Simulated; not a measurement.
# Equation of state of K3Sb and its gap

A database entry relaxed whole under r2SCAN (P6_3/mmc):

```
CELL_PARAMETERS angstrom
6.07233 0.00000 0.00000
-3.03616 5.25879 0.00000
0.00000 0.00000 10.76308
ATOMIC_POSITIONS crystal
K 0.00000 0.00000 0.25000
K 0.00000 0.00000 0.75000
K 0.33333 0.66667 0.58272
K 0.66667 0.33333 0.08272
K 0.33333 0.66667 0.91728
K 0.66667 0.33333 0.41728
Sb 0.33333 0.66667 0.25000
Sb 0.66667 0.33333 0.75000
```

The cell was scaled uniformly, its shape held, and the atoms relaxed at each volume with plane-wave PAW DFT (r2SCAN, 500 eV, 6×6×4 Γ-centred mesh, fermi-dirac occupations of width 0.020 eV; no spin, no spin-orbit coupling). One row is withheld.

| volume (Å³/atom) | energy over the lowest (meV/atom) | pressure (GPa) | gap over mesh and path (eV) |
| --- | --- | --- | --- |
| 40.385 | 7.2 | 0.94 | 0.899 |
| 41.244 | ? | ? | ? |
| 42.103 | 0.8 | 0.29 | 0.836 |
| 42.962 | 0.0 | 0.01 | 0.807 |
| 43.822 | 0.7 | -0.25 | 0.776 |
| 44.681 | 2.6 | -0.47 | 0.743 |
| 45.540 | 5.6 | -0.67 | 0.711 |

Fit the pressures of the other rows to the third-order Birch-Murnaghan form.

With f = [(V₀/V)^(2/3) − 1]/2 and P = 3B₀f(1 + 2f)^(5/2)[1 + 3(B₀′ − 4)f/2], least squares gives V₀ = 42.99 Å³ an atom, B₀ = 13.2 GPa and B₀′ = 4.3; the rows miss the fit by less than 0.01 GPa. The slope of the energies differs from these pressures by less than 0.05 GPa.

How does the gap move with volume?

A parabola in ln(V/V₀) through the other rows has the slope dE_g/d ln V = -1.6 eV at V₀, so by B₀ the gap moves by +119 meV a GPa at this fixed shape: it widens under pressure.

What does the withheld row hold?

The fit gives 0.60 GPa at 41.244 Å³; the run gave 0.60 GPa and 3.1 meV an atom. Its gap is 0.867 eV, against 0.868 eV from the parabola.

Caveats: the shape of the cell was held, so B₀ is an upper bound where the axes differ in stiffness; 0 K, fixed nuclei; the symmetry was kept, and this need not be the phase that is stable at 0 K; one mesh for all volumes; r2SCAN gaps lie as a rule under measured ones; the slope of the gap can be off by tens of per cent, more where shallow d levels or spin-orbit coupling act on the edges; no spin-orbit coupling, which narrows gaps of heavier elements; pressure is positive in compression.

Cost: 8 timed runs behind this (inputs of 8 atoms) took 74 s to 1.7 min of wall time each (median 86 s), on 2 threads of Intel Xeon Platinum 8488C (Sapphire Rapids). Launch command: `dft run input.yaml --threads 2 --pin off --max-ram 5632MiB --backend cpu --events-out ev --progress --plain --runs-dir out`. The hosts were shared, and the program was a development build.
